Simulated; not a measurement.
The system is BiBrO.

```
Bi Br O
1.0
     3.91600    0.00000    0.00000
     0.00000    3.91600    0.00000
     0.00000    0.00000    8.07700
Bi Br O
2 2 2
Direct
  0.50000 0.00000 0.84600
  0.00000 0.50000 0.15400
  0.50000 0.00000 0.34700
  0.00000 0.50000 0.65300
  0.50000 0.50000 0.00000
  0.00000 0.00000 0.00000
```

```yaml
Program: an electronic-structure code
Task: relaxation of cell and atoms
Functional: BLYP
Dispersion: D3(BJ)
Potentials_or_basis: built-in PAW
Cutoff: "420 eV (not typed: the program's choice for these potentials)"
k_mesh: 7 × 7 × 4
Occupations: fermi-dirac, width 0.05 eV
Spin: no spin polarisation
```

At the start: volume 20.64 Å³/atom.

Problem. Where does the relaxation end?

Solution. It ends after 7 steps and the volume is 20.92 Å³/atom (+1.3 %); space group P4/nmm (No. 129, to 0.05 Å).

The path:
```
step  energy change (eV)  largest force (eV/Å)  volume (Å³)
   1              0.0000                0.6161       123.86
   2             -0.0158                0.5161       127.41
   3             -0.0399                0.0522       126.51
   4             -0.0428                0.0254       125.54
   5             -0.0430                0.0042       125.56
   6             -0.0432                0.0025       125.51
   7             -0.0464                0.0021       125.51
```

Final structure:
```
Bi Br O
1.0
     3.95961    0.00000    0.00000
     0.00000    3.95961    0.00000
     0.00000    0.00000    8.00531
Bi Br O
2 2 2
Direct
  0.50000 0.00000 0.84147
  0.00000 0.50000 0.15853
  0.50000 0.00000 0.35232
  0.00000 0.50000 0.64768
  0.50000 0.50000 0.00000
  0.00000 0.00000 0.00000
```

Caveat: the plane-wave basis is chosen anew once the cell has moved, so the energies of steps on either side of that aren't comparable; the PAW data sets come from PBE, with cores solved anew for the run's functional, which leaves a small shift of forces and pressure.

Run time: the BLYP+D3(BJ) cell relaxation behind this (6 atoms in its input) needed 24 s on 2 threads of Intel Xeon 6975P-C (Granite Rapids), with a peak memory of 0.5 GiB. Command: `dft run input.yaml --threads 2 --pin off --max-ram 5632MiB --backend cpu --events-out ev --progress --plain --runs-dir out`. The host was shared with other jobs. The program was a development build.
